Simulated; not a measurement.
# ZrRh: levels along high-symmetry lines

```
Zr Rh
1.0
     3.29500    0.00000    0.00000
     0.00000    3.29500    0.00000
     0.00000    0.00000    3.29500
Zr Rh
1 1
Cartesian
  1.6475 1.6475 1.6475
  0.0000 0.0000 0.0000
```

Atoms are numbered in the order listed.

The geometry is COD entry 1523579, unchecked; take it as a test cell.

Spin polarisation is left out, and whether a magnetic state lies lower isn't shown here.

All numbers below come from DFT, PBEsol, all-electron LAPW, scalar-relativistic.

Numerical set-up: a Γ-centred 11×11×11 k mesh, Fermi–Dirac smearing of 0.05 eV, basis error target 1 meV/atom, no spin polarisation.

Points in fractions of the reciprocal vectors of this cell: Γ (0, 0, 0), X (0, 0.5, 0), M (0.5, 0.5, 0), R (0.5, 0.5, 0.5). The path joins them by straight lines in the order Γ–X–M–Γ–R–X–R–M; legs that retrace an earlier one aren't tabulated. Energies are in eV from the Fermi level.

Question: Metal or insulator at this level of theory?

Answer: No gap opens: metallic or semimetallic.

Question: Tabulate bands 24 to 31, counted from the lowest band of the run, along the path.

Answer: 
```json
{"k (1/Å)": "0.00", "point": "Γ", "band 24": "-4.88", "band 25": "-2.28", "band 26": "-2.28", "band 27": "-2.28", "band 28": "1.08", "band 29": "1.08", "band 30": "4.14", "band 31": "4.14"}
{"k (1/Å)": "0.14", "point": "", "band 24": "-4.81", "band 25": "-2.29", "band 26": "-2.29", "band 27": "-2.25", "band 28": "0.99", "band 29": "1.12", "band 30": "3.82", "band 31": "3.82"}
{"k (1/Å)": "0.27", "point": "", "band 24": "-4.60", "band 25": "-2.31", "band 26": "-2.31", "band 27": "-2.19", "band 28": "0.73", "band 29": "1.21", "band 30": "3.14", "band 31": "3.14"}
{"k (1/Å)": "0.41", "point": "", "band 24": "-4.30", "band 25": "-2.34", "band 26": "-2.34", "band 27": "-2.09", "band 28": "0.33", "band 29": "1.29", "band 30": "2.40", "band 31": "2.40"}
{"k (1/Å)": "0.54", "point": "", "band 24": "-3.97", "band 25": "-2.36", "band 26": "-2.36", "band 27": "-1.98", "band 28": "-0.15", "band 29": "1.21", "band 30": "1.75", "band 31": "1.75"}
{"k (1/Å)": "0.68", "point": "", "band 24": "-3.67", "band 25": "-2.37", "band 26": "-2.37", "band 27": "-1.87", "band 28": "-0.64", "band 29": "0.86", "band 30": "1.24", "band 31": "1.24"}
{"k (1/Å)": "0.82", "point": "", "band 24": "-3.52", "band 25": "-2.37", "band 26": "-2.37", "band 27": "-1.78", "band 28": "-1.03", "band 29": "0.40", "band 30": "0.92", "band 31": "0.92"}
{"k (1/Å)": "0.95", "point": "X", "band 24": "-3.51", "band 25": "-2.37", "band 26": "-2.37", "band 27": "-1.75", "band 28": "-1.19", "band 29": "0.19", "band 30": "0.81", "band 31": "0.81"}
{"k (1/Å)": "1.09", "point": "", "band 24": "-3.49", "band 25": "-2.43", "band 26": "-2.32", "band 27": "-1.91", "band 28": "-0.98", "band 29": "0.02", "band 30": "1.02", "band 31": "1.03"}
{"k (1/Å)": "1.23", "point": "", "band 24": "-3.30", "band 25": "-2.61", "band 26": "-2.26", "band 27": "-2.04", "band 28": "-0.48", "band 29": "-0.20", "band 30": "1.41", "band 31": "1.54"}
{"k (1/Å)": "1.36", "point": "", "band 24": "-2.89", "band 25": "-2.85", "band 26": "-2.65", "band 27": "-1.49", "band 28": "-0.34", "band 29": "0.13", "band 30": "1.71", "band 31": "2.20"}
{"k (1/Å)": "1.50", "point": "", "band 24": "-3.09", "band 25": "-2.99", "band 26": "-2.34", "band 27": "-0.75", "band 28": "-0.41", "band 29": "0.76", "band 30": "1.81", "band 31": "2.86"}
{"k (1/Å)": "1.63", "point": "", "band 24": "-3.29", "band 25": "-3.25", "band 26": "-1.72", "band 27": "-0.42", "band 28": "0.06", "band 29": "1.31", "band 30": "1.67", "band 31": "3.45"}
{"k (1/Å)": "1.77", "point": "", "band 24": "-3.43", "band 25": "-3.42", "band 26": "-1.18", "band 27": "-0.35", "band 28": "0.78", "band 29": "1.35", "band 30": "1.66", "band 31": "3.86"}
{"k (1/Å)": "1.91", "point": "M", "band 24": "-3.47", "band 25": "-3.47", "band 26": "-0.97", "band 27": "-0.26", "band 28": "1.13", "band 29": "1.13", "band 30": "1.72", "band 31": "4.01"}
{"k (1/Å)": "2.10", "point": "", "band 24": "-3.42", "band 25": "-3.33", "band 26": "-1.34", "band 27": "-0.57", "band 28": "0.82", "band 29": "1.24", "band 30": "1.62", "band 31": "3.66"}
{"k (1/Å)": "2.29", "point": "", "band 24": "-3.26", "band 25": "-2.92", "band 26": "-2.12", "band 27": "-1.43", "band 28": "0.50", "band 29": "1.19", "band 30": "1.33", "band 31": "2.87"}
{"k (1/Å)": "2.48", "point": "", "band 24": "-3.03", "band 25": "-2.98", "band 26": "-2.38", "band 27": "-2.23", "band 28": "0.50", "band 29": "0.80", "band 30": "1.29", "band 31": "2.13"}
{"k (1/Å)": "2.68", "point": "", "band 24": "-3.76", "band 25": "-2.77", "band 26": "-2.45", "band 27": "-2.01", "band 28": "0.64", "band 29": "1.10", "band 30": "1.20", "band 31": "1.91"}
{"k (1/Å)": "2.87", "point": "", "band 24": "-4.36", "band 25": "-2.52", "band 26": "-2.37", "band 27": "-2.01", "band 28": "0.75", "band 29": "1.13", "band 30": "2.25", "band 31": "2.48"}
{"k (1/Å)": "3.06", "point": "", "band 24": "-4.75", "band 25": "-2.34", "band 26": "-2.30", "band 27": "-2.19", "band 28": "0.97", "band 29": "1.09", "band 30": "3.51", "band 31": "3.52"}
{"k (1/Å)": "3.26", "point": "Γ", "band 24": "-4.88", "band 25": "-2.28", "band 26": "-2.28", "band 27": "-2.28", "band 28": "1.08", "band 29": "1.08", "band 30": "4.14", "band 31": "4.14"}
{"k (1/Å)": "3.49", "point": "", "band 24": "-4.71", "band 25": "-2.35", "band 26": "-2.35", "band 27": "-2.13", "band 28": "1.02", "band 29": "1.02", "band 30": "3.02", "band 31": "3.79"}
{"k (1/Å)": "3.73", "point": "", "band 24": "-4.23", "band 25": "-2.58", "band 26": "-2.58", "band 27": "-2.01", "band 28": "0.96", "band 29": "0.96", "band 30": "1.63", "band 31": "3.03"}
{"k (1/Å)": "3.96", "point": "", "band 24": "-3.60", "band 25": "-2.91", "band 26": "-2.91", "band 27": "-2.64", "band 28": "1.09", "band 29": "1.09", "band 30": "1.89", "band 31": "2.28"}
{"k (1/Å)": "4.20", "point": "", "band 24": "-3.19", "band 25": "-3.19", "band 26": "-2.98", "band 27": "-2.98", "band 28": "0.83", "band 29": "0.83", "band 30": "2.32", "band 31": "2.32"}
{"k (1/Å)": "4.43", "point": "", "band 24": "-3.30", "band 25": "-2.60", "band 26": "-2.54", "band 27": "-2.54", "band 28": "0.08", "band 29": "0.08", "band 30": "3.22", "band 31": "3.22"}
{"k (1/Å)": "4.67", "point": "", "band 24": "-3.26", "band 25": "-2.26", "band 26": "-2.26", "band 27": "-2.14", "band 28": "-0.61", "band 29": "-0.61", "band 30": "4.24", "band 31": "4.24"}
{"k (1/Å)": "4.91", "point": "R", "band 24": "-3.20", "band 25": "-2.15", "band 26": "-2.15", "band 27": "-2.15", "band 28": "-0.91", "band 29": "-0.91", "band 30": "4.72", "band 31": "4.72"}
{"k (1/Å)": "5.10", "point": "", "band 24": "-3.21", "band 25": "-2.38", "band 26": "-2.25", "band 27": "-1.89", "band 28": "-0.82", "band 29": "-0.63", "band 30": "4.25", "band 31": "4.54"}
{"k (1/Å)": "5.29", "point": "", "band 24": "-3.21", "band 25": "-2.76", "band 26": "-2.44", "band 27": "-1.49", "band 28": "-0.64", "band 29": "-0.11", "band 30": "3.25", "band 31": "4.09"}
{"k (1/Å)": "5.48", "point": "", "band 24": "-3.18", "band 25": "-3.09", "band 26": "-2.60", "band 27": "-1.30", "band 28": "-0.46", "band 29": "0.36", "band 30": "2.12", "band 31": "3.68"}
{"k (1/Å)": "5.68", "point": "", "band 24": "-3.32", "band 25": "-3.08", "band 26": "-2.65", "band 27": "-1.44", "band 28": "-0.30", "band 29": "0.67", "band 30": "1.02", "band 31": "3.51"}
{"k (1/Å)": "5.87", "point": "", "band 24": "-3.45", "band 25": "-2.88", "band 26": "-2.46", "band 27": "-1.81", "band 28": "-0.16", "band 29": "0.01", "band 30": "0.80", "band 31": "2.81"}
{"k (1/Å)": "6.06", "point": "", "band 24": "-3.50", "band 25": "-2.58", "band 26": "-2.19", "band 27": "-2.03", "band 28": "-0.80", "band 29": "-0.01", "band 30": "0.82", "band 31": "1.52"}
{"k (1/Å)": "6.26", "point": "X", "band 24": "-3.51", "band 25": "-2.37", "band 26": "-2.37", "band 27": "-1.75", "band 28": "-1.19", "band 29": "0.19", "band 30": "0.81", "band 31": "0.81"}
{"k (1/Å)": "7.60", "point": "R", "band 24": "-3.20", "band 25": "-2.15", "band 26": "-2.15", "band 27": "-2.15", "band 28": "-0.91", "band 29": "-0.91", "band 30": "4.72", "band 31": "4.72"}
{"k (1/Å)": "7.74", "point": "", "band 24": "-3.26", "band 25": "-2.45", "band 26": "-1.99", "band 27": "-1.99", "band 28": "-0.92", "band 29": "-0.74", "band 30": "4.40", "band 31": "4.71"}
{"k (1/Å)": "7.88", "point": "", "band 24": "-3.35", "band 25": "-3.05", "band 26": "-1.61", "band 27": "-1.61", "band 28": "-0.92", "band 29": "-0.49", "band 30": "3.71", "band 31": "4.69"}
{"k (1/Å)": "8.01", "point": "", "band 24": "-3.43", "band 25": "-3.43", "band 26": "-1.08", "band 27": "-1.08", "band 28": "-0.93", "band 29": "-0.33", "band 30": "3.01", "band 31": "4.66"}
{"k (1/Å)": "8.15", "point": "", "band 24": "-3.46", "band 25": "-3.46", "band 26": "-0.95", "band 27": "-0.45", "band 28": "-0.45", "band 29": "-0.27", "band 30": "2.43", "band 31": "4.62"}
{"k (1/Å)": "8.28", "point": "", "band 24": "-3.48", "band 25": "-3.48", "band 26": "-0.96", "band 27": "-0.25", "band 28": "0.23", "band 29": "0.23", "band 30": "2.03", "band 31": "4.59"}
{"k (1/Å)": "8.42", "point": "", "band 24": "-3.47", "band 25": "-3.47", "band 26": "-0.96", "band 27": "-0.25", "band 28": "0.85", "band 29": "0.85", "band 30": "1.80", "band 31": "4.34"}
{"k (1/Å)": "8.56", "point": "M", "band 24": "-3.47", "band 25": "-3.47", "band 26": "-0.97", "band 27": "-0.26", "band 28": "1.13", "band 29": "1.13", "band 30": "1.72", "band 31": "4.01"}
```

Timing: the run behind this (2 atoms in its input) took 41 s of wall time on one thread of Arm Neoverse V1, with a peak memory of 0.38 GiB. Command: `dft run input.yaml --threads 1 --pin off --max-ram 3072MiB --backend cpu --events-out ev --progress --plain --runs-dir out`. The host was shared, so the time is rough. The program was a development build.
